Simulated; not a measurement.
The system is InTe.

```
CELL_PARAMETERS angstrom
0.00000 3.08000 3.08000
3.08000 0.00000 3.08000
3.08000 3.08000 0.00000
ATOMIC_POSITIONS crystal
Te 0.50000 0.50000 0.50000
In 0.00000 0.00000 0.00000
```

| Item | Value |
| --- | --- |
| Program | unnamed code |
| Task | relaxation of cell and atoms |
| Functional | BLYP |
| Potentials or basis | all-electron LAPW, scalar-relativistic |
| Basis error allowed | 0.001 eV/atom |
| k mesh | 8 × 8 × 8 |
| Occupations | fermi-dirac, width 0.05 eV |
| Spin | no spin polarisation |

At the start: volume 29.22 Å³/atom.

Q: Where does the relaxation end?

A: Over 5 steps the energy falls by 94.6 meV/atom and the volume is 34.31 Å³/atom (+17.4 %); space group Fm-3m (No. 225, to 0.05 Å).

Step by step:
```csv
step,energy change (eV),largest force (eV/Å),volume (Å³)
1,0.0000,0.0000,58.44
2,-0.1872,0.0000,67.41
3,-0.1890,0.0000,68.28
4,-0.1892,0.0000,68.62
5,-0.1892,0.0000,68.62
```

Final structure:
```cif
data_structure
_symmetry_space_group_name_H-M 'P 1'
_symmetry_Int_Tables_number 1
_cell_length_a 4.5954
_cell_length_b 4.5954
_cell_length_c 4.5954
_cell_angle_alpha 60.000
_cell_angle_beta 60.000
_cell_angle_gamma 60.000
_cell_volume 68.62
loop_
_atom_site_label
_atom_site_type_symbol
_atom_site_fract_x
_atom_site_fract_y
_atom_site_fract_z
_atom_site_occupancy
Te1 Te 0.50000 0.50000 0.50000 1
In1 In 0.00000 0.00000 0.00000 1
```

Caveat: the volume moved by over 15 %.

The BLYP cell relaxation behind this (2 atoms in its input) took 30 s of wall time on one thread of Arm Neoverse V2, with a peak memory of 0.33 GiB. The command was `dft run input.yaml --threads 1 --pin off --max-ram 3072MiB --backend cpu --events-out ev --progress --plain --runs-dir out`. The host was shared, and the program was a development build.
